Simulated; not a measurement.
The system is Mn3SnN.

```
CELL_PARAMETERS angstrom
4.06000 0.00000 0.00000
0.00000 4.06000 0.00000
0.00000 0.00000 4.06000
ATOMIC_POSITIONS crystal
Sn 0.00000 0.00000 0.00000
Mn 0.50000 0.50000 0.00000
Mn 0.50000 0.00000 0.50000
Mn 0.00000 0.50000 0.50000
N 0.50000 0.50000 0.50000
```

* Program: an electronic-structure code
* Task: relaxation of cell and atoms
* Functional: PBEsol
* Dispersion: D4
* Potentials or basis: built-in PAW
* Cutoff: 420 eV (not typed: the program's choice for these potentials)
* k mesh: 7 × 7 × 7
* Occupations: fermi-dirac, width 0.05 eV
* Spin: collinear spin, ferromagnetic start
* Starting moments: [0.0, 4.0, 4.0, 4.0, 0.0] μB

At the start: volume 13.38 Å³/atom.

**Question.** How do energy, volume and symmetry change on relaxing?

**Answer.** It ends after 9 steps and the volume is 10.97 Å³/atom (-18.1 %); space group Pm-3m (No. 221, to 0.05 Å); moment 2.34 μB per cell.

The path:
| step | energy change (eV) | largest force (eV/Å) | volume (Å³) |
| --- | --- | --- | --- |
| 1 | 0.0000 | 0.0000 | 66.92 |
| 2 | -0.7332 | 0.0000 | 61.35 |
| 3 | -1.1407 | 0.0000 | 52.57 |
| 4 | -1.2138 | 0.0000 | 55.49 |
| 5 | -1.2200 | 0.0000 | 54.92 |
| 6 | -1.2201 | 0.0000 | 54.87 |
| 7 | -1.2121 | 0.0000 | 54.87 |
| 8 | -1.2122 | 0.0000 | 54.83 |
| 9 | -1.2122 | 0.0000 | 54.83 |

Final structure:
```
Sn Mn N
1.0
     3.79899    0.00000    0.00000
     0.00000    3.79899    0.00000
     0.00000    0.00000    3.79899
Sn Mn N
1 3 1
Direct
  0.00000 0.00000 0.00000
  0.50000 0.50000 0.00000
  0.50000 0.00000 0.50000
  0.00000 0.50000 0.50000
  0.50000 0.50000 0.50000
```

Caveat: the volume moved by over 15 %; the plane-wave basis is chosen anew once the cell has moved, so the energies of steps on either side of that aren't comparable; only a ferromagnetic start was run, and an antiferromagnetic order may lie lower in energy; pairwise dispersion overbinds metals, which lowers pressure and volume; the PAW data sets come from PBE, with cores solved anew for the run's functional, which leaves a small shift of forces and pressure.

The PBEsol+D4 cell relaxation behind this (5 atoms in its input) took 41 s on 2 threads of Arm Neoverse V2, with a peak memory of 0.44 GiB. Command: `dft run input.yaml --threads 2 --pin off --max-ram 5632MiB --backend cpu --events-out ev --progress --plain --runs-dir out`. The host was shared, and the program was a development build.
